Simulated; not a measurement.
A first try at a convergence test of the plane-wave cutoff of AlAs, space group Fm-3m, using the program, Python API.

`ecut_alas.py`:
```python
"""Cutoff test for AlAs."""

import warnings

import dft as az
from tabulate import tabulate

warnings.simplefilter("ignore", az.DeckWarning)

lattice = az.Lattice.of(
    (0.0, 2.648456, 2.648456),
    (2.648456, 0.0, 2.648456),
    (2.648456, 2.648456, 0.0),
)
sites = [
    ("Al", (0.5, 0.5, 0.5)),
    ("As", (0.0, 0.0, 0.0)),
]
system = az.Crystal(lattice=lattice)
for symbol, position in sites:
    system = system.atom(symbol, position)

setup = system.calculation()
setup = setup.occupations("fixed").functional("pbesol")
setup = setup.kpoints(mesh=(6, 6, 6))

rows = []
for value in [250, 350, 450, 550, 650]:
    summary = setup.basis(value).run(threads=1, backend="cpu").report
    rows.append((value, summary["free_energy_ev"] / len(summary["lattice"]["sites"]), summary["n_iterations"], summary["n_pw"]))

print(tabulate(rows, headers=["cutoff (eV)", "F/atom (eV)", "iterations", "plane waves"], floatfmt=".4f", tablefmt="plain"))

# differences from the last row
for row in rows[:-1]:
    shift = 1000 * (row[1] - rows[-1][1])
    print(f"{row[0]}: {shift:+.2f} meV/atom" + ("  (within 1 meV)" if abs(shift) < 1 else ""))
```

Running `python ecut_alas.py` prints:
```text
RunWarning: iter 1: σ=0 fill of 9 bands saw a band overlap (occupied 9.5675 eV > unoccupied 7.1935 eV) — on an unconverged iterate often a transient of an unconverged empty band; one that stands at [...]
RunWarning: the bands overlap at the fill by count (9 filled at each k-point of a channel): the highest filled level, 9.587426 eV at k-index 8, stands 2.4912 eV over the lowest empty one, 7.096246 eV [...]
  cutoff (eV)    F/atom (eV)    iterations    plane waves
          250     -2668.5193             6            331
          350     -2668.9013             6            537
          450     -2668.9064             6            821
          550     -2668.9066             6           1067
          650     -2668.9067             6           1411
250: +387.33 meV/atom
350: +5.33 meV/atom
450: +0.32 meV/atom  (within 1 meV)
550: +0.07 meV/atom  (within 1 meV)
```
(Warnings from the package without file and line, shortened, repeats left out.)

No error stopped it. What is wrong with the input all the same?

The fault: fixed occupations, though the bands overlap at this level of theory. The change:

```diff
--- before
+++ after
@@ -23,3 +23,3 @@
 setup = system.calculation()
-setup = setup.occupations("fixed").functional("pbesol")
+setup = setup.occupations("fermi_dirac", width=0.1).functional("pbesol")
 setup = setup.kpoints(mesh=(6, 6, 6))
```

After the fix:

```console
$ python ecut_alas.py
  cutoff (eV)    F/atom (eV)    iterations    plane waves
          250     -2668.6324             6            331
          350     -2669.0154             6            537
          450     -2669.0204             6            821
          550     -2669.0207             6           1067
          650     -2669.0208             6           1411
250: +388.38 meV/atom
350: +5.34 meV/atom
450: +0.34 meV/atom  (within 1 meV)
550: +0.07 meV/atom  (within 1 meV)
```

Reading the output:
- The mesh is modest for a metal, so energies can be off by several to tens of meV an atom and pressures by half a GPa or more; differences at equal mesh fare better.
- The structure comes from a database of computed cells and needn't be a stable or known phase.
- Shifts are counted from the last row, which is itself no proven limit.
- The script silences the warnings on its input, which a real study should read.
- Run time: 6.1 s on 1 thread of Arm Neoverse N1, on a shared host, peak memory 0.35 GiB.
